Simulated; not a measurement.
CaSb2:

```
Sb Ca
1.0
     4.69673    0.00000    0.00000
     0.00000    4.27080    0.00000
    -2.02930    0.00000    8.76930
Sb Ca
4 2
Direct
  0.95001 0.75000 0.38303
  0.04999 0.25000 0.61697
  0.19961 0.75000 0.98053
  0.80039 0.25000 0.01947
  0.59071 0.75000 0.71222
  0.40929 0.25000 0.28778
```

The cell is a database's computed one.

Base run:

* Program: an electronic-structure code
* Functional: r2SCAN
* Potentials or basis: built-in PAW
* Cutoff: 500 eV (not typed: the program's choice for these potentials)
* k mesh: 6 × 6 × 3
* Occupations: fermi-dirac, width 0.05 eV
* Spin: no spin polarisation

Its results: band gap on the k mesh none (metal or under the smearing width); pressure -0.3 GPa; largest force 0.103 eV/Å.

Problem. The run is repeated on the same cell with these changes: functional from r2SCAN to LDA; cutoff from 500 eV (not typed: the program's choice for these potentials) to 420 eV (not typed: the program's choice for these potentials). What comes out?

Solution. Band gap on the k mesh none (metal or under the smearing width); pressure -3.5 GPa; largest force 0.180 eV/Å.

Caveats: spin-orbit coupling is left out, which moves the levels of the heavy elements; the PAW data sets come from PBE, with cores solved anew for the run's functional, which leaves a small shift of forces and pressure.

Wall time of the runs with 6 atoms in the input: LDA band structure, 53 s; r2SCAN band structure, 63 s. They ran on 2 threads of Arm Neoverse V2. Launch command: `dft run input.yaml --threads 2 --pin off --max-ram 5632MiB --backend cpu --events-out ev --progress --plain --runs-dir out`. This isn't a like-for-like benchmark. The hosts were shared, and the program was a development build.
